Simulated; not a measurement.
The system is YNi2Ge2.

```xyz
5
Lattice="-2.0235 2.0235 4.8514 2.0235 -2.0235 4.8514 2.0235 2.0235 -4.8514" Properties=species:S:1:pos:R:3 pbc="T T T"
Y     0.0000    0.0000    0.0000
Ge    0.0000    0.0000    3.5962
Ge    0.0000    0.0000    6.1066
Ni    0.0000    2.0235    2.4257
Ni    2.0235    0.0000    2.4257
```

The cell comes from a database or a generator and needn't be the stable form of this composition.

```yaml
Program: an electronic-structure code
Task: single point
Functional: PBE
Potentials_or_basis: built-in PAW
Cutoff: "420 eV (not typed: the program's choice for these potentials)"
k_mesh: 9 × 9 × 9
Occupations: fermi-dirac, width 0.05 eV
Spin: collinear spin, ferromagnetic start
Starting_moments: "[0.0, 0.0, 0.0, 1.0, 1.0] μB"
```

On this cell: pressure 3.3 GPa; largest force 0.145 eV/Å; net moment 0.00 μB per cell; band gap on the k mesh none (metal or under the smearing width).

The same run follows on a disturbed copy (atoms moved at random, drawn with an rms of 0.05 Å):

```
Y Ge Ni
1.0
    -2.02350    2.02350    4.85139
     2.02350   -2.02350    4.85139
     2.02350    2.02350   -4.85139
Y Ge Ni
1 2 2
Direct
  0.99755 0.99068 0.98821
  0.36883 0.37380 0.00591
  0.62835 0.63223 0.99861
  0.74565 0.24455 0.49333
  0.23353 0.74659 0.48798
```

Q: What changes?

A: The energy (extrapolated to zero smearing) moves by +6.9 meV/atom; pressure 3.8 GPa; largest force 0.744 eV/Å; net moment 0.00 μB per cell; band gap on the k mesh none (metal or under the smearing width).

Forces in eV/Å, atoms in the order of the input:
```
Y    0.251  0.005 -0.087
Ge  -0.274 -0.127  0.295
Ge  -0.262 -0.360 -0.596
Ni   0.157  0.109  0.108
Ni   0.128  0.373  0.279
```

Stress tensor (GPa, compression positive):
```
 3.61 -0.03  0.08
-0.03  4.40  0.57
 0.08  0.57  3.36
```

Caveats: the starting moments weren't kept.

Cost: of two timed runs behind this (PBE single point; inputs of 5 atoms), the shorter needed 38 s of wall time and the longer 5.6 min, on 2 threads of Arm Neoverse V1. Launch command: `dft run input.yaml --threads 2 --pin off --max-ram 5120MiB --backend cpu --events-out ev --progress --plain --runs-dir out`. The hosts were shared, so the times are rough. The program was a development build.
